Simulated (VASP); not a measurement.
Runs of VASP 6.6.1 on Na2Te. All rows change the cell; the cell of one of them follows. It takes space group I4/mmm (No. 139, tetragonal). The conventional cell has a = 5.017 Å, b = 5.017 Å, c = 7.204 Å, α = 90.00°, β = 90.00°, γ = 90.00°. Around Na (site symmetry -4m2) lie 4 Te at 3.09 Å and 4 Na at 3.55 Å. Te (site symmetry 4/mmm) has 8 Na at 3.09 Å as nearest neighbours. 

| cell | gap on the mesh (eV) | pressure (GPa) |
| --- | --- | --- |
| strain -0.030 along x and y, -0.015 along z, atoms carried along | 2.04 | -0.1 |
| strain -0.015 along x and y, -0.015 along z, atoms carried along | (b) | -0.8 |
| strain +0.015 along x and y, +0.000 along z, atoms carried along | (a) | (c) |
| strain -0.015 along x and y, -0.030 along z, atoms carried along | 1.99 | -0.5 |

Alike in all rows: task single point; level LDA; potentials or basis VASP PAW LDA potentials, release 64 (Na_pv, Te); no spin polarisation; k mesh 6 × 6 × 6; cutoff (eV) 520; smearing gaussian 0.05 eV.

Q: Fill in the values left out.

A: (a) 1.76; (b) 1.97; (c) -2.0.

Caveats: spin-orbit coupling is left out, which moves the levels of the heavy elements.

A k mesh can miss the band edges, and the runs leave out spin-orbit coupling on Te.

Cost: 4 timed runs behind this (LDA single point; inputs of 3 atoms) took 40 to 91 s of wall time each, on one MPI rank of Intel Xeon Platinum 8375C (Ice Lake). Launch command: `mpirun -np 1 vasp_std > vasp.out`. The hosts were shared with other jobs, which can slow a run.
